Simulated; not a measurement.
# ScAg: from pressures at one cell to lattice constants

```
Sc Ag
1.0
     3.41200    0.00000    0.00000
     0.00000    3.41200    0.00000
     0.00000    0.00000    3.41200
Sc Ag
1 1
Direct
  0.50000 0.50000 0.50000
  0.00000 0.00000 0.00000
```

The conventional cell has a = 3.412 Å, b = 3.412 Å, c = 3.412 Å, α = 90.00°, β = 90.00°, γ = 90.00°. Around Sc (atom 1) lie 8 Ag at 2.95 Å. Ag (atom 2) has 8 Sc at 2.95 Å as nearest neighbours.

The cell is COD entry 1509537, as deposited and not checked against the literature; nothing was relaxed.

All-electron LAPW, scalar-relativistic.

Sampling and basis: a Γ-centred 12×12×12 k mesh, Fermi–Dirac smearing of 0.03 eV, basis error target 1 meV/atom, no spin polarisation.

With PBE, a Birch–Murnaghan fit over five volumes gives V0 = 20.30 Å³/atom, B0 = 81.5 GPa and B0′ = 4.57. At the listed cell (19.86 Å³/atom) the functionals give these pressures:

```
functional  P (GPa)
       PBE     1.87
       LDA    -5.76
    PBEsol    -2.31
    r²SCAN     0.23
```

Task: Taking the stiffness at this cell, B = B0 + B0′P = 90.1 GPa, to hold for all functionals, estimate each one's zero-pressure volume for this shape.

Result: Murnaghan's form from the cell, V0 = V (1 − B0′P/B)^(−1/B0′), gives LDA 18.78, PBEsol 19.38, r²SCAN 19.91 Å³/atom, against 20.30 for PBE; in length, LDA -2.6 %, PBEsol -1.5 %, r²SCAN -0.6 % from PBE. Each functional's own stiffness differs, by 20 to 30 % at times, and the shifts of volume are uncertain by as much.

Task: A second PBEsol run at V/V(cell) = 1.04 gives -5.24 GPa. Use both PBEsol points to improve its estimate.

Result: The mean modulus over that step is −ΔP/Δln V = 75 GPa. A Murnaghan curve with the same B0′ through both points has B0 = 92 GPa and V0 = 19.34 Å³/atom, which replaces the first estimate of 19.38.

Time and hardware: 9 timed runs behind this (inputs of 2 atoms) took 8.4 to 17 s of wall time each (median 12 s), on one thread (processor not recorded). The program was a development build.
